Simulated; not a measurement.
SnS with oxygen replacing S: gradients before and after relaxing the atoms

Start: a supercell of SnS (rock salt type, Fm-3m) built from a computed structure from the Materials Project (it need not be an observed phase), with all atoms left at the host's positions.

```cif
data_Sn27S26O
_symmetry_space_group_name_H-M 'Fm-3m'
_symmetry_Int_Tables_number 225
_cell_length_a 17.4318
_cell_length_b 17.4318
_cell_length_c 17.4318
_cell_angle_alpha 90.000
_cell_angle_beta 90.000
_cell_angle_gamma 90.000
loop_
_atom_site_label
_atom_site_type_symbol
_atom_site_symmetry_multiplicity
_atom_site_Wyckoff_symbol
_atom_site_fract_x
_atom_site_fract_y
_atom_site_fract_z
Sn1 Sn 32 f 0.1667 0.1667 0.1667
Sn3 Sn 24 e 0.5000 0.5000 0.1667
Sn5 Sn 48 i 0.5000 0.3333 0.3333
Sn14 Sn 4 b 0.5000 0.5000 0.5000
O O 4 a 0.0000 0.0000 0.0000
S29 S 48 h 0.1667 0.1667 0.0000
S32 S 32 f 0.3333 0.1667 0.1667
S42 S 24 e 0.5000 0.5000 0.3333
```

One atom of each set is listed; the run and its k-mesh use a cell of 54 atoms with edges of 12.33, 12.33, 12.33 Å.

Level of theory: DFT, PBE, plane waves and PAW, scalar-relativistic, 420 eV cutoff, Γ-centred 2×2×2 k-points, Fermi–Dirac smearing 0.01 eV.

The largest force at the start is 0.79 eV/Å. Relaxing the ions at fixed cell moves them by 0.206 Å at most (atom 9, Sn) and 0.074 Å rms.

| site | moved (Å) | first shell before | first shell after | V_zz before (10²¹ V/m²) | η before |
| --- | --- | --- | --- | --- | --- |
| Sn1 | 0.010 | 6 S at 2.91 Å | 6 S at 2.90–2.91 Å | 0.033 | 0.00 |
| Sn3 | 0.206 | 5 S at 2.91 Å; also 1 O at 2.91 Å | 1 O at 2.70 Å, 5 S at 2.91–3.04 Å | 2.38 | 0.00 |
| Sn5 | 0.012 | 6 S at 2.91 Å | 6 S at 2.90–2.91 Å | 0.056 | 0.05 |
| O | 0.000 | 6 Sn at 2.91 Å | 6 Sn at 2.70 Å | 0.00 | – |
| S29 | 0.001 | 6 Sn at 2.91 Å | 6 Sn at 2.90–2.91 Å | -0.24 | 0.56 |
| S32 | 0.006 | 6 Sn at 2.91 Å | 6 Sn at 2.91 Å | 0.025 | 0.00 |
| S42 | 0.076 | 6 Sn at 2.91 Å | 6 Sn at 2.90–3.04 Å | 0.41 | 0.00 |

(1) What are V_zz and η after the relaxation?

## Answers

(1) 

| site | V_zz after | η after | change of V_zz |
| --- | --- | --- | --- |
| Sn1 | -0.033 | 0.00 | -0.07 |
| Sn3 | 3.64 | 0.00 | +1.26 |
| Sn5 | -0.36 | 0.21 | – |
| O | 0.00 | – | 0.00 |
| S29 | -1.42 | 0.53 | – |
| S32 | 0.097 | 0.00 | +0.07 |
| S42 | -0.69 | 0.00 | -1.10 |

The largest change of V_zz along a kept axis is on Sn3, from 2.38 to 3.64. Small gradients that grow severalfold: S29 (-0.24 to -1.42). In per cent, |V_zz| changes by +53 on Sn (all sites that start above 0.5). V_zz changes sign on S42 (same axis), Sn1 (same axis). On S29, Sn5 the largest principal value lies along another axis in the second run, so the two V_zz can't be compared directly. Other sites without a gradient aren't listed.

The defect repeats with the cell of 54 atoms, so it feels its images: sites between two images don't show the values beside a lone defect, and zeros or small values of η there can come from the images' arrangement. Without spin–orbit coupling (the program notes it for Sn) the gradients can shift by some per cent, and by up to a factor of two, as the program warns.
Before: With a gap of 0.6 eV on this mesh, small gradients can still move by 0.1 × 10²¹ V/m² or more as the k-mesh gets denser. The neighbours have not yet relaxed around the defect (largest force 0.79 eV/Å), so a real crystal will differ.
After: The relaxation keeps the site symmetry m-3m of the start, so the impurity can't leave its site; a start off the site could end lower. With a gap of 0.5 eV on this mesh, small gradients can still move by 0.1 × 10²¹ V/m² or more as the k-mesh gets denser.

Run times: of two timed runs behind this (inputs of 54 atoms), the shorter took 87 s of wall time and the longer 3.3 min, on 4 threads of Arm Neoverse N1. Launch command: `dft run input.yaml --threads 4 --pin off --max-ram 8192MiB --backend cpu --events-out ev --progress --plain --runs-dir out`. The machines were shared, and the program was a development build.
